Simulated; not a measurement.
# Co: the effect of functional

Crystal: Co.

```
Co
1.0
     2.47067    0.00000    0.00000
    -1.23534    2.13966    0.00000
     0.00000    0.00000    4.03602
Co
2
Direct
  0.33333 0.66667 0.74014
  0.66667 0.33333 0.25986
```

This isn't the form of Co at room conditions, which is hcp.

The cell isn't the ideal one: volume scaled by 0.98.

Alike in all runs:

```yaml
Program: an electronic-structure code
Task: single point
Potentials_or_basis: all-electron LAPW, scalar-relativistic
Cutoff: 333 eV (chosen from the basis error)
Basis_error_allowed: 0.001 eV/atom
k_mesh: 12 × 12 × 7
Occupations: fermi-dirac, width 0.05 eV
Spin: collinear spin, ferromagnetic start
Starting_moments: "[2.0, 2.0] μB"
```

```tsv
functional	pressure (GPa)	moment (μB)	largest force (eV/Å)
LDA	-14.2	3.12	0.48
PBEsol	?	?	?
r2SCAN	1.3	3.58	0.23
```

Task: What does the run with functional PBEsol give?

Result: Pressure -5.3 GPa; moment 3.22 μB; largest force 0.51 eV/Å.

Wall-clock times with 2 atoms in the input: LDA single point, 30 s; PBEsol single point, 31 s; r2SCAN single point, 94 s. They ran on 2 threads of Intel Xeon Platinum 8375C (Ice Lake). This isn't a like-for-like benchmark. The hosts were shared, and the program was a development build.
